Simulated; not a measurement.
# SnIr: stress in a strained cell, part 2 of 2

Aim: deform SnIr (equal xx and yy strain of +2 %) and compute stress, forces and field gradients with LAPW, PAW and all-electron datasets made for the crystal.

DFT PBEsol; a database cell (COD). «Crystal datasets» are all-electron PAW datasets made for this crystal. The steps go on from the part before.

### 5 Datasets made for this crystal

input.yaml reads:

```yaml
crystal:
  lattice:
    - [4.059599511, 0.0, 0.0]
    - [-2.0297997555, 3.5157163057, 0.0]
    - [0.0, 0.0, 5.63]
  atoms:
    - { symbol: Sn, position: [0.3333333333, 0.6666666667, 0.25] }
    - { symbol: Sn, position: [0.6666666667, 0.3333333333, 0.75] }
    - { symbol: Ir, position: [0.0, 0.0, 0.0] }
    - { symbol: Ir, position: [0.0, 0.0, 0.5] }
kpoints:
  mp_grid: { grid: [11, 11, 7] }
scf:
  occupations: { method: fermi_dirac, width: 0.05 }
hamiltonian:
  xc: pbesol
  pseudopotentials: { kind: all_electron, datasets: crystal }
output:
  forces: true
  stress: true
  eigenvalues: true
  efg: { contact_densities: true }
```

Launch:

```
$ dft run input.yaml --threads 1 --pin off --max-ram 4096MiB --backend cpu --events-out ev --progress --plain --runs-dir out
```

Output:

```text
hamiltonian.pseudopotentials.datasets: crystal makes datasets for this crystal and solves the spheres of its atoms anew in each pass: cutoff 280.0 eV, the density's 1120.0 eV; for an error of 0.50 meV an atom under PBE, 2.0 meV for the cell; an energy difference from a run of another recipe may be off by several times the error for the cell, under r2SCAN by more, where some 0.1 meV an atom stays at smaller errors; Sn in spheres of 1.365 Å, 22 of its electrons in bands; Ir in spheres of 1.360 Å, 17 of its electrons in bands
Sn, Ir: output.efg is read without spin–orbit coupling, which moves field gradients at and beside such atoms by some per cent and up to a factor of two; PAW files take it under magnetization.noncollinear and magnetization.spin_orbit
Engine: dft
Pseudopotentials: kind: all_electron
Pseudopotential: Sn, paw, valence charge 22, recommended cutoff 280 eV (normal), Koelling and Harmon's equation, gaussian nucleus
Pseudopotential: Ir, paw, valence charge 17, recommended cutoff 280 eV (normal), Koelling and Harmon's equation, gaussian nucleus
Functional definition: PBEsol
  exchange = pbesol_x
  correlation = pbesol_c
Crystal: 4 atoms, lattice volume = 80.354 Å³
Basis set: ecut = 280 eV, 891 PW (Γ), exchange–correlation on 48×48×64 points (8 copies of the dense FFT grid, shifted against one another)
Bands: 47, of which v1, the nominal top of the filled ones, is band 39 counted from 1 (38 counted from 0)
Symmetry: 24 space group operations
Space group: P63/mmc (ITA 194), of the structure as read, at distance tolerance 4.3e-5 Å
k-points: 64 of 847
Non-local potential: Sn, projectors of the file, l = 0: 2, l = 1: 3, l = 2: 2
Non-local potential: Ir, projectors of the file, l = 0: 2, l = 1: 2, l = 2: 2
PAW form: soft (Blöchl's): semilocal exchange-correlation on the pseudo side does not see the compensation charge
PAW one-centre angular grid: Sn, 590 points (default); XC on its mesh's 1861 points in the sphere
PAW one-centre angular grid: Ir, 590 points (default); XC on its mesh's 1813 points in the sphere
Initial density: superposition of atomic densities (neutral atoms: chi_scale 0, normalization atom)
Initial wavefunctions: pseudopotential atomic-orbital guess
Functional: x = pbesol(κ = 0.804, μ = 0.12345679012345678), c = pbesol(β = 0.046)
iter 1 solved again at ethr=3.91e-3 eV; its pass at ethr=1.00e-1 eV (dr2=3.05e0 eV) is discarded
SCF iter   1: F=—  HF=-1305810.896053 eV  |F-HF|=—  |Δ(HF+E_count)|=         —  Δρ=6.34e-2  dr2=3.17e0  ethr=3.91e-3  ⟨swp⟩=2.8  Hψ=14419  notcnv=0
preconditioner: auto → Kerker (q_TF=auto, 2.715 Å⁻¹)  [metal: Δε(μ)=0.049 eV  Ē_g=15.446 eV  σ=0.050 eV  W_gap=0.24  n_scr=22 (ndim 8)  ℏωp=28.1 eV  f_vac=0.000  D(μ)=1.76/eV (n_scr^D=8)]
SCF iter   2: F=—  HF=-1305810.471775 eV  |F-HF|=—  |Δ(HF+E_count)|=   4.24e-1  Δρ=3.29e-2  dr2=8.13e-1  ethr=3.91e-3  ⟨swp⟩=2.0  Hψ=6017  notcnv=0  defer=1
SCF iter   3: F=—  HF=-1305810.245253 eV  |F-HF|=—  |Δ(HF+E_count)|=   2.27e-1  Δρ=9.95e-3  dr2=1.51e-1  ethr=1.04e-3  ⟨swp⟩=3.2  Hψ=7001  notcnv=0  defer=2
SCF iter   4: F=—  HF=-1305810.262745 eV  |F-HF|=—  |Δ(HF+E_count)|=   1.75e-2  Δρ=5.10e-3  dr2=4.55e-2  ethr=1.93e-4  ⟨swp⟩=2.8  Hψ=7000  notcnv=0  defer=1
SCF iter   5: F=—  HF=-1305810.258887 eV  |F-HF|=—  |Δ(HF+E_count)|=   3.86e-3  Δρ=5.52e-3  dr2=2.92e-2  ethr=5.83e-5  ⟨swp⟩=3.0  Hψ=6858  notcnv=0  defer=1
SCF iter   6: F=—  HF=-1305810.256189 eV  |F-HF|=—  |Δ(HF+E_count)|=   2.70e-3  Δρ=1.86e-3  dr2=4.59e-3  ethr=3.74e-5  ⟨swp⟩=3.0  Hψ=6720  notcnv=0
iter 7 solved again at ethr=7.44e-8 eV; its pass at ethr=5.88e-6 eV (dr2=5.80e-5 eV) is discarded
SCF iter   7: F=—  HF=-1305810.255832 eV  |F-HF|=—  |Δ(HF+E_count)|=   3.57e-4  Δρ=2.50e-4  dr2=5.57e-5  ethr=7.44e-8  ⟨swp⟩=3.0  Hψ=12431  notcnv=0
SCF iter   8: F=—  HF=-1305810.255824 eV  |F-HF|=—  |Δ(HF+E_count)|=   8.56e-6  Δρ=1.52e-4  dr2=1.94e-5  ethr=7.14e-8  ⟨swp⟩=3.0  Hψ=5762  notcnv=0
SCF iter   9: F=—  HF=-1305810.255825 eV  |F-HF|=—  |Δ(HF+E_count)|=   1.39e-6  Δρ=9.02e-5  dr2=8.43e-6  ethr=2.48e-8  ⟨swp⟩=3.0  Hψ=6782  notcnv=0
SCF iter  10: F=—  HF=-1305810.255824 eV  |F-HF|=—  |Δ(HF+E_count)|=   9.00e-7  Δρ=2.77e-5  dr2=1.06e-6  ethr=1.08e-8  ⟨swp⟩=3.0  Hψ=6484  notcnv=0
SCF iter  11: F=-1305810.255824 eV  HF=-1305810.255824 eV  |F-HF|=3.49e-9  |Δ(HF+E_count)|=   7.36e-8  Δρ=5.50e-6  dr2=3.70e-8  ethr=1.36e-9  ⟨swp⟩=3.0  Hψ=5852  notcnv=0
SCF 1 converged in 11 iterations: F = -1305810.255826 eV  dr2 = 3.70e-8
  Residual-converged pass: ⟨swp⟩=3.2  Hψ=7689  notcnv=0  max |occ|·‖R‖ = 6.6e-6 eV (tolerance 6.7e-6 eV)  dr2=3.61e-8  dr2_onsite=1.02e-9  max |Δocc| = 2.0e-10
SCF converged after 11 iterations
Free energy (F): -1305810.255826 eV
Harris-Foulkes:  -1305810.255826 eV  (|F-HF|=3.49e-9)
Internal energy: -1305810.242387 eV  (E = F + TS)
E sigma→0 (E₀):  -1305810.249106 eV
Entropy (-TS):   -0.013439 eV (-3.360 meV/atom)
Past the cutoff: the bands carry plane waves up to 1.75 times it, of which those up to 1.5 times it add -0.000296 eV an atom, each by itself; the spheres take 0.000327 eV an atom off the energy for waves past 1.75 times it
By the cutoff:   a pressure is off by up to 0.007 GPa (1.2 times the spheres' own share and the shells' term, over an atom's volume, and 0.004 GPa: a bound that held against runs at twice the plane waves)
Past the cutoffs: a stress includes -0.0004 GPa for waves and charges beyond them, in addition to the slope of what the spheres take
In the spheres:  the bands' charges fall short by 9.0e-7 e at most (sound up to 1e-3)
Fermi energy:    19.617805 eV
--- Per-component energies (eV) ---
  The terms above E_closure are by the made datasets' own strengths, without shells solved beside the bands.
--- Forces (eV/Å), atoms counted from 1 ---
  atom   1  Sn     0.00000000    -0.00000000    -0.00000000
  atom   2  Sn     0.00000000     0.00000000     0.00000000
  atom   3  Ir     0.00000000     0.00000000    -0.00000000
  atom   4  Ir    -0.00000000     0.00000000    -0.00000000
  max |Σ_I F_I| component: 9.25e-18 eV/Å
--- Stress (GPa, compression-positive) ---
       -6.988400       0.000000       0.000000
       -0.000000      -6.988400       0.000000
        0.000000       0.000000      -6.723711
  P = ⅓ Tr σ = -6.9002 GPa (-69.002 kbar)
--- PAW observables at the nuclei: V_zz in 10²¹ V/m², potentials from the cell's mean, atoms counted from 1 ---
  atom   1  Sn V_zz =    +6.910574   η = 0.0000   by run symmetry: allowed
            electrostatic potential = -8178.869012 V   contact ρ = 1234455.481411 e/Å³
  atom   2  Sn V_zz =    +6.910574   η = 0.0000   by run symmetry: allowed
            electrostatic potential = -8178.869012 V   contact ρ = 1234455.481411 e/Å³
  atom   3  Ir V_zz =   -29.034629   η = 0.0000   by run symmetry: allowed
            electrostatic potential = -15784.460003 V   contact ρ = 11145691.479951 e/Å³
  atom   4  Ir V_zz =   -29.034629   η = 0.0000   by run symmetry: allowed
            electrostatic potential = -15784.460003 V   contact ρ = 11145691.479951 e/Å³
--- Band table (eV; the first three rows and the last of 64) ---
  k-point 0: bands = ["-109.1215", "-109.1215", "-71.7269", "-71.7135", "-64.9837", "-64.9832", "-64.9470", "-64.9470", "-64.9469", "-64.9469", "-28.8271", "-28.5963", "-28.5963", "-28.5674", "-28.5674", "-28.5335", "-1.3790", "-1.3790", "-1.3143", "-1.3143", "-1.3134", "-1.3069", "-1.2923", "-1.2923", "-1.2882", "-1.2882", "8.8778", "13.4730", "14.0603", "15.5633", "15.5704", "15.5704", "17.0009", "17.0009", "17.8509", "17.8509", "19.2818", "19.2818", "22.2880", "22.2880", "22.3651", "24.2566"]
  k-point 1: bands = ["-109.1215", "-109.1215", "-71.7263", "-71.7141", "-64.9837", "-64.9832", "-64.9470", "-64.9470", "-64.9469", "-64.9469", "-28.8128", "-28.5949", "-28.5949", "-28.5689", "-28.5689", "-28.5483", "-1.3750", "-1.3750", "-1.3147", "-1.3147", "-1.3129", "-1.3070", "-1.2930", "-1.2930", "-1.2913", "-1.2913", "8.9904", "12.5517", "15.0312", "15.6586", "15.6586", "15.6978", "17.0712", "17.0712", "17.7093", "17.7093", "19.0335", "19.0335", "21.8997", "22.6464", "22.6464", "24.0546"]
  k-point 2: bands = ["-109.1215", "-109.1215", "-71.7244", "-71.7160", "-64.9836", "-64.9833", "-64.9470", "-64.9470", "-64.9469", "-64.9469", "-28.7726", "-28.5909", "-28.5909", "-28.5896", "-28.5729", "-28.5729", "-1.3638", "-1.3638", "-1.3185", "-1.3185", "-1.3117", "-1.3076", "-1.2972", "-1.2972", "-1.2948", "-1.2948", "9.3239", "11.5061", "15.9159", "15.9159", "16.0687", "16.1241", "17.2773", "17.2773", "17.3267", "17.3267", "18.5338", "18.5338", "21.1380", "22.8497", "23.4560", "23.4560"]
  k-point 63: bands = ["-109.1215", "-109.1215", "-71.7217", "-71.7186", "-64.9835", "-64.9835", "-64.9470", "-64.9470", "-64.9470", "-64.9470", "-28.7135", "-28.6485", "-28.5889", "-28.5880", "-28.5823", "-28.5815", "-1.3543", "-1.3502", "-1.3487", "-1.3269", "-1.2959", "-1.2907", "-1.2856", "-1.2839", "-1.2750", "-1.2746", "12.1778", "12.1887", "14.8617", "15.2660", "15.5364", "16.0782", "16.8319", "16.8369", "17.6249", "17.9418", "17.9938", "18.1498", "19.4069", "19.6727", "20.0646", "20.4918"]
```

Wall time 43 s (1 thread of Arm Neoverse V2, shared host); peak memory 1.1 GiB.

Read from it: pressure -6.90 GPa; no gap; Vzz Sn1 6.91 (η = 0.00), Ir3 -29.03 (η = 0.00) (10²¹ V/m²).

### 6 Side by side

Stress (GPa, compression positive):

| method | xx | yy | zz | yz | xz | xy |
| --- | --- | --- | --- | --- | --- | --- |
| LAPW | -6.99 | -6.99 | -6.72 | 0.00 | 0.00 | 0.00 |
| PAW | -6.95 | -6.95 | -6.70 | 0.00 | 0.00 | 0.00 |
| crystal datasets | -6.99 | -6.99 | -6.72 | 0.00 | 0.00 | 0.00 |

| method | pressure (GPa) | Vzz Sn1 (10²¹ V/m²) | Vzz Ir3 (10²¹ V/m²) | SCF cycles, by the record's count |
| --- | --- | --- | --- | --- |
| LAPW | -6.90 | – | – | 8 |
| PAW | -6.87 | 6.82 | -29.73 | 7 |
| crystal datasets | -6.90 | 6.91 | -29.03 | 11 |

### 7 Summary of results

The summary covers parts 1 to 2.

| quantity | value |
| --- | --- |
| pressure | LAPW -6.90, PAW -6.87, crystal datasets -6.90 GPa |
| largest shear or deviatoric stress (LAPW) | 0.18 GPa |

In words: The largest part of the stress beyond the pressure is 0.18 GPa in size, in the zz component; the atoms are carried along and not relaxed. No run of the undeformed cell stands beside it, so pressure and stress hold what the given cell had before the change, as far as its symmetry allows. PAW: stress within 0.04 GPa of LAPW. Crystal datasets: stress within 0.01 GPa of LAPW. Spin-orbit coupling is left out, though the cell holds Ir; in elements this heavy it can shift bands and gaps by tenths of an eV.
